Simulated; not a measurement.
Which way does HfO2 + ZrS2 ⇌ HfS2 + ZrO2 run?

Plane-wave DFT with scalar-relativistic PAW potentials, cutoff 500 eV, Γ-centred meshes chosen by cell and gap, Gaussian smearing with energies taken to zero width. Every cell was relaxed (cell and atoms) in a run of its own, within the symmetry of its start. Functional: r2SCAN.

Total energies hold large constants for each element; a whole number of eV per atom of each element is taken off below, which cancels in a balanced reaction.

| compound | lowest structure computed | structures tried | V (Å³/atom) | gap on mesh (eV) | E (eV per formula unit, common shift removed) |
| --- | --- | --- | --- | --- | --- |
| HfO2 | P2_1/c | 12 | 11.54 | 4.59 | -11.4342 |
| ZrS2 | P-3m1 | 5 | 23.98 | 1.37 | -5.0467 |
| HfS2 | P-3m1 | 4 | 23.56 | 1.55 | -5.1078 |
| ZrO2 | P2_1/c | 17 | 11.81 | 4.16 | -11.2279 |

Q: Work out the reaction energy at 0 K.

A: ΔE = E(HfS2) + E(ZrO2) − E(HfO2) − E(ZrS2) = 0.145 eV, or 14 kJ per mole of reaction (24 meV/atom). The left side is lower: Hf takes O and Zr takes S. All four are computed as solids; where they are solids at ordinary conditions entropy changes little. A lower structure that wasn't tried would shift the value, and mixed crystals may lie lower than either side.

Spin-orbit coupling is left out, which matters for the bands of heavy elements. Each cell of HfS2, ZrS2 holds layers, and r2SCAN describes their binding at middle range but leaves out its long-range dispersion part.

Cost: 4 timed runs behind this (r2SCAN cell relaxation; inputs of 3 to 12 atoms) needed 58 s to 6.3 min of wall time each, on 1 to 2 threads of various Arm Neoverse and Intel Xeon processors. Launch command of the longest: `dft run input.yaml --threads 2 --pin off --max-ram 5120MiB --backend cpu --events-out ev --progress --plain --runs-dir out`. The hosts were shared, so the times are rough. The program was a development build.
